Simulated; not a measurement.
**Bands of YbSb**

```
Yb Sb
1.0
     0.00000    3.19058    3.19058
     3.19058    0.00000    3.19058
     3.19058    3.19058    0.00000
Yb Sb
1 1
Cartesian
  0.0000 0.0000 0.0000
  3.1906 3.1906 3.1906
```

Atom numbers follow the list: Yb1, Sb2.

Conventional cell: a = 6.381 Å, b = 6.381 Å, c = 6.381 Å, α = 90.00°, β = 90.00°, γ = 90.00°. Yb (atom 1) has 6 Sb at 3.19 Å as nearest neighbours. Sb (atom 2) is surrounded by 6 Yb at 3.19 Å.

Structure from Materials Project entry mp-1916 (possibly hypothetical), not relaxed further.

Semilocal functionals without a Hubbard term describe localised f shells poorly; where the shell is localised, the real material differs.

Spin–orbit coupling is left out, though it moves levels of the heavy atoms by tenths of an eV or more.

Level of theory: DFT, PBEsol, all-electron LAPW, scalar-relativistic.

Numerical set-up: a Γ-centred 10×10×10 k mesh, Fermi–Dirac smearing of 0.03 eV, basis error target 0.25 meV/atom, no spin polarisation.

Points in fractions of the reciprocal vectors of this cell: Γ (0, 0, 0), X (0.5, 0, 0.5), U (0.625, 0.25, 0.625), K (0.375, 0.375, 0.75), L (0.5, 0.5, 0.5), W (0.5, 0.25, 0.75). The path joins them by straight lines in the order Γ–X–U–K–Γ–L–W–X; legs that retrace an earlier one aren't tabulated. Energies are in eV from the Fermi level.

Metal or insulator at this level of theory?

No gap opens: metallic or semimetallic.

Tabulate bands 25 to 30, counted from the lowest band of the run, along the path.


```csv
k (1/Å),point,band 25,band 26,band 27,band 28,band 29,band 30
0.00,Γ,-0.26,-0.26,1.40,1.40,1.40,2.72
0.25,,-0.27,-0.27,0.11,0.91,0.91,2.37
0.49,,-0.28,-0.27,-0.26,0.42,0.42,1.72
0.74,,-0.30,-0.29,-0.24,0.23,0.23,1.23
0.98,X,-0.30,-0.29,-0.23,0.20,0.20,1.05
1.07,,-0.30,-0.29,-0.23,0.02,0.17,1.24
1.16,,-0.30,-0.29,-0.23,-0.18,0.11,1.54
1.25,,-0.30,-0.29,-0.25,-0.23,0.02,1.85
1.33,U,-0.30,-0.29,-0.27,-0.23,-0.06,2.22
1.48,,-0.31,-0.29,-0.28,-0.23,-0.16,2.70
1.63,,-0.31,-0.29,-0.28,-0.23,-0.20,3.26
1.78,,-0.31,-0.29,-0.28,-0.23,-0.16,2.70
1.94,K,-0.30,-0.29,-0.27,-0.23,-0.06,2.22
2.20,,-0.31,-0.29,-0.28,-0.23,-0.20,3.61
2.46,,-0.27,-0.27,-0.25,-0.11,-0.05,3.46
2.72,,-0.27,-0.26,0.10,0.68,0.73,2.92
2.98,Γ,-0.26,-0.26,1.40,1.40,1.40,2.72
3.19,,-0.27,-0.26,0.31,0.89,0.89,2.85
3.41,,-0.27,-0.26,-0.22,0.19,0.19,2.96
3.62,,-0.29,-0.26,-0.24,-0.22,-0.22,3.36
3.83,L,-0.31,-0.29,-0.29,-0.26,-0.24,3.93
4.01,,-0.31,-0.29,-0.29,-0.24,-0.24,3.97
4.18,,-0.31,-0.29,-0.28,-0.23,-0.20,3.50
4.36,,-0.31,-0.29,-0.28,-0.23,-0.20,3.26
4.53,W,-0.30,-0.29,-0.29,-0.23,-0.22,3.49
4.65,,-0.30,-0.29,-0.27,-0.23,-0.20,2.96
4.78,,-0.30,-0.29,-0.23,-0.21,-0.14,2.15
4.90,,-0.30,-0.29,-0.23,-0.01,0.03,1.43
5.02,X,-0.30,-0.29,-0.23,0.20,0.20,1.05
```

Cost: the run behind this (2 atoms in its input) took 37 s (wall time) on one thread (processor not recorded). The program was a development build.
